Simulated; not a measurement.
**Which way does CdCl2 + ZnF2 ⇌ CdF2 + ZnCl2 run?**

Plane-wave DFT with scalar-relativistic PAW potentials, cutoff 420 eV, Γ-centred meshes chosen by cell and gap, Gaussian smearing with energies taken to zero width. Every cell was relaxed (cell and atoms) in a run of its own, within the symmetry of its start. Functional: PBE.

Total energies hold large constants for each element; a whole number of eV per atom of each element is taken off below, which cancels in a balanced reaction.

| compound | lowest structure computed | structures tried | V (Å³/atom) | gap on mesh (eV) | E (eV per formula unit, common shift removed) |
| --- | --- | --- | --- | --- | --- |
| CdCl2 | R-3m | 3 | 29.75 | 3.65 | -4.7705 |
| ZnF2 | P4_2/mnm | 7 | 12.19 | 3.52 | -6.0977 |
| CdF2 | Fm-3m | 4 | 13.72 | 2.92 | -6.1692 |
| ZnCl2 | I-42d | 8 | 28.84 | 4.09 | -4.5030 |

Task: Work out the reaction energy at 0 K.

Result: ΔE = E(CdF2) + E(ZnCl2) − E(CdCl2) − E(ZnF2) = 0.196 eV, or 19 kJ per mole of reaction (33 meV/atom). The left side is lower: Cd takes Cl and Zn takes F. All four are computed as solids; where they are solids at ordinary conditions entropy changes little. A lower structure that wasn't tried would shift the value, and mixed crystals may lie lower than either side.

Each cell of CdCl2 holds layers, and where no dispersion correction was added their binding is poorly described.

Run times: 4 timed runs behind this (PBE cell relaxation; inputs of 3 to 6 atoms) took 5.2 to 74 s of wall time each, on 1 to 4 threads of various AMD EPYC, Arm Neoverse and Intel Xeon processors. Launch command of the longest: `dft run input.yaml --threads 1 --pin off --max-ram 2560MiB --backend cpu --events-out ev --progress --plain --runs-dir out`. The hosts were shared, and the program was a development build.
